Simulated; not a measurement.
CuPd under changes of volume

One of the cells (13.408 Å³/atom); the others are scaled copies at fixed shape and fractional positions:

```
Pd Cu
1.0
     1.35458    0.78207    4.21895
    -1.35458    0.78207    4.21895
     0.00000   -1.56413    4.21895
Pd Cu
1 1
Direct
  0.50000 0.50000 0.50000
  0.00000 0.00000 0.00000
```

The cell comes from a database or a generator and needn't be the stable form of this composition.

| Property | Result |
| --- | --- |
| Program | unnamed code |
| Functional | r2SCAN |
| Potentials or basis | all-electron LAPW, scalar-relativistic |
| Cutoff | 286 eV (chosen from the basis error) |
| Basis error allowed | 0.001 eV/atom |
| k mesh | 11 × 11 × 11 |
| Occupations | fermi-dirac, width 0.05 eV |
| Spin | no spin polarisation |

| volume (Å³/atom) | energy over the lowest point (meV/atom) | pressure (GPa) |
| --- | --- | --- |
| 12.604 | 25.61 | 11.7 |
| 12.872 | 10.05 | 7.1 |
| 13.140 | 1.81 | 3.0 |
| 13.408 | 0.00 | -0.6 |
| 13.676 | ? | ? |
| 13.945 | 12.67 | -6.6 |
| 14.213 | 25.83 | -9.0 |

**Question.** What does the run at 13.676 Å³/atom give?

**Answer.** Energy over the lowest point 3.84 meV/atom; pressure -3.8 GPa.

Worked out: A Birch-Murnaghan fit of order 3 (a polynomial in V^(-2/3)) to the other rows has its minimum at 13.35 Å³/atom with B0 = V·E''(V) = 172 GPa and B' = 5.5 at fixed shape and positions, which overstates the stiffness. It gives 3.84 meV/atom at 13.676 Å³/atom, against the run's 3.84, and -dE/dV = -3.8 GPa, against -3.8.

Energies are extrapolated to zero smearing.

Run times: 7 timed runs behind this (r2SCAN single point; inputs of 2 atoms) took 50 to 61 s of wall time each (median 56 s), on one thread of Arm Neoverse V1. Launch command: `dft run input.yaml --threads 1 --pin off --max-ram 3072MiB --backend cpu --events-out ev --progress --plain --runs-dir out`. The hosts were shared, and the program was a development build.
